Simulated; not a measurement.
LuN:

```
Lu N
1.0
     0.00000    2.38300    2.38300
     2.38300    0.00000    2.38300
     2.38300    2.38300    0.00000
Lu N
1 1
Cartesian
  0.0000 0.0000 0.0000
  2.3830 2.3830 2.3830
```

Base run:

* Program: an electronic-structure code
* Functional: PBEsol
* Potentials or basis: all-electron PAW datasets made for the crystal
* Cutoff: 360 eV (chosen from the basis error)
* k mesh: 10 × 10 × 10
* Occupations: fermi-dirac, width 0.05 eV
* Spin: no spin polarisation

Its results: pressure -6.9 GPa.

**Question.** The run is repeated on the same cell with these changes: potentials or basis from all-electron PAW datasets made for the crystal to all-electron LAPW, non-relativistic; cutoff from 360 eV (chosen from the basis error) to 305 eV (chosen from the basis error). What comes out?

**Answer.** Pressure 4.7 GPa.

Caveats: relativity is left out, which matters for the heavier elements (some runs).

The runs don't all hold the same shells in valence.

Of two timed runs behind this (PBEsol band structure; inputs of 2 atoms), the shorter took 13 s of wall time and the longer 16 s, on one thread of Arm Neoverse V1. The hosts were shared, and the program was a development build.
